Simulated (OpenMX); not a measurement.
PbO (Litharge):

```
Pb O
1.0
     3.99000    0.00000    0.00000
     0.00000    3.99000    0.00000
     0.00000    0.00000    5.01000
Pb O
2 2
Direct
  0.50000 0.00000 0.76000
  0.00000 0.50000 0.24000
  0.50000 0.50000 0.00000
  0.00000 0.00000 0.00000
```

Base run:

* Program: OpenMX 3.8.5
* Functional: PBE
* Potentials or basis: OpenMX 2013 PBE set, Pb8.0-s3p2d2f1, O6.0-s2p2d1, grid cutoff 500 Ry
* k mesh: 7 × 7 × 7
* Occupations: fermi-dirac, width 0.05 eV
* Spin: no spin polarisation

Its results: band gap on the k mesh 1.31 eV, indirect (least direct gap 2.25 eV); pressure 4.2 GPa; largest force 0.364 eV/Å.

Q: The run is repeated on the same cell with these changes: potentials or basis from OpenMX 2013 PBE set, Pb8.0-s3p2d2f1, O6.0-s2p2d1, grid cutoff 500 Ry to OpenMX 2013 PBE set, Pb8.0-s3p2d2, O6.0-s2p2, grid cutoff 500 Ry. What comes out?

A: Band gap on the k mesh 1.28 eV, indirect (least direct gap 2.20 eV); pressure 7.3 GPa; largest force 0.856 eV/Å.

Caveats: spin-orbit coupling is left out, which as a rule narrows the gap of such compounds by several tenths of an eV; the basis of atomic orbitals isn't converged, which shifts pressures, moduli and gaps; an odd mesh through Γ misses points on the zone boundary, where band edges often lie (some runs); the mesh misses the band edges, which the band path finds closer together (some runs).

Wall-clock times with 4 atoms in the input: PBE band structure, 3.7 min on one thread of Intel Xeon 6975P-C (Granite Rapids); PBE single point, 4.9 min on one thread of Arm Neoverse V1. Launch command: `openmx PbO.dat -nt 1 > PbO.std`. The times give a sense of scale, and aren't a controlled comparison. The hosts were shared, so the times are rough.
